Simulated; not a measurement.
Relax this structure to zero stress and force, keeping its symmetry:

```
In P S
1.0
    -2.92625    2.92625    4.57834
     2.92625   -2.92625    4.57834
     2.92625    2.92625   -4.57834
In P S
1 1 4
Direct
  0.00000 0.00000 0.00000
  0.25000 0.75000 0.50000
  0.35853 0.43520 0.53059
  0.56480 0.09539 0.92334
  0.90461 0.82794 0.46941
  0.17206 0.64147 0.07666
```

Computed with DFT PBE, scalar-relativistic, plane waves, PAW.

Settings: cutoff 420 eV, Γ-centred mesh 8×8×8 on the computed 6-atom cell, Gaussian smearing of 0.02 eV; no spin polarisation.

Q: What does it relax to?

A: The volume is unchanged to within 0.01 Å³/atom to 26.14 Å³/atom, and the energy changes by under 0.1 meV/atom. Final structure:
```yaml
crystal:
  lattice:
    - [-2.92625, 2.92625, 4.57834]
    - [2.92625, -2.92625, 4.57834]
    - [2.92625, 2.92625, -4.57834]
  atoms:
    - { symbol: In, position: [0.00000, 0.00000, 0.00000] }
    - { symbol: P, position: [0.25000, 0.75000, 0.50000] }
    - { symbol: S, position: [0.35853, 0.43520, 0.53059] }
    - { symbol: S, position: [0.56480, 0.09539, 0.92334] }
    - { symbol: S, position: [0.90461, 0.82794, 0.46941] }
    - { symbol: S, position: [0.17206, 0.64147, 0.07666] }
```

Cost: 1 run of about 0.79 core-minutes, on Intel Xeon Platinum 8488C (Sapphire Rapids) (shared hosts).